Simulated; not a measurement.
## Migration of Mo in TaN

Level of theory: DFT PBE, scalar-relativistic, plane waves, PAW. Settings: 420 eV cutoff, 4×5×5 k-mesh, shifted by half a step, Gaussian smearing of 0.10 eV, no spin polarisation.

Host crystal, relaxed:

```
Ta N
1.0
     2.95018    0.00000    0.00000
    -1.47509    2.55493    0.00000
     0.00000    0.00000    2.89777
Ta N
1 1
Direct
  0.33333 0.66667 0.50000
  0.00000 0.00000 0.00000
```

In a supercell of 16 host sites, Mo trades places with a neighbouring Ta vacancy, moving 2.90 Å between the relaxed ends. Climbing-image nudged elastic band at fixed cell with images 0 (start) to 6 (end), the path measured over all atoms, converged to 0.05 eV/Å; the order of the saddle wasn't checked, and the small cell leaves errors of about a tenth of an eV.

Supercell rows in host cell vectors: 0 0 2; -2 -2 0; 2 0 0. Mo was set at (0.333, 0.667, 0.500) of the host cell.

At the relaxed start Mo has 6 N at 2.25 Å.

Spin-orbit coupling is left out, which matters for the bands and energies of heavy elements.

(1) What barrier does the band give, and what surrounds the atom at the top?

Answers

(1) 2.19 eV at image 2, where Mo has 3 N at 2.00 Å, 3 N at 2.89 Å.

Cost: 1 run of about 33 core-minutes, on Intel Xeon (Ice Lake) (shared hosts).